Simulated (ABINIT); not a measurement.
The system is CrB2.

```
Cr B
1.0
     2.97000    0.00000    0.00000
    -1.48500    2.57210    0.00000
     0.00000    0.00000    3.07000
Cr B
1 2
Direct
  0.00000 0.00000 0.00000
  0.66667 0.33333 0.50000
  0.33333 0.66667 0.50000
```

| Quantity | Value |
| --- | --- |
| Program | ABINIT 10.8.3 (patched build) |
| Task | relaxation of cell and atoms |
| Functional | PBE |
| Dispersion | D2 |
| Potentials or basis | JTH PAW PBE v2.0 |
| Cutoff | 626 eV |
| k mesh | 6 × 6 × 5 |
| Occupations | fermi-dirac, width 0.05 eV |
| Spin | collinear spin, ferromagnetic start |
| Starting moments | [3.0, 0.0, 0.0] μB |

At the start: pressure -11.0 GPa; volume 7.82 Å³/atom.

**Question.** How do energy, volume and symmetry change on relaxing?

**Answer.** Over 6 steps the energy falls by 13.4 meV/atom and the volume is 7.48 Å³/atom (-4.4 %); space group P6/mmm (No. 191, to 0.05 Å); moment 1.28 μB per cell.

Step by step:
| step | energy change (eV) | largest force (eV/Å) | pressure (GPa) | volume (Å³) |
| --- | --- | --- | --- | --- |
| 1 | 0.0000 | 0.0000 | -10.98 | 23.45 |
| 2 | -0.0357 | 0.0000 | -2.58 | 22.67 |
| 3 | -0.0395 | 0.0000 | 0.36 | 22.41 |
| 4 | -0.0399 | 0.0000 | 0.34 | 22.41 |
| 5 | -0.0401 | 0.0000 | 0.03 | 22.43 |
| 6 | -0.0401 | 0.0000 | 0.00 | 22.43 |

Final structure:
```
Cr B
1.0
     2.94212    0.00000    0.00000
    -1.47106    2.54795    0.00000
     0.00000    0.00000    2.99208
Cr B
1 2
Cartesian
  0.0000 0.0000 0.0000
  1.4711 0.8493 1.4960
  0.0000 1.6986 1.4960
```

Caveat: the k mesh is coarse (spacing up to 0.41 Å⁻¹), so the values aren't converged; a cell with one magnetic atom can't hold antiferromagnetic order, which such compounds often take; pairwise dispersion overbinds metals, which lowers pressure and volume; the atomic spheres overlap.

Cost: a run of the PBE+D2 cell relaxation behind this (3 atoms in its input) took 2.7 min of wall time on one thread of Arm Neoverse V2. Command: `abinit run.abi > log 2>&1`. The host was shared, so the time is rough.
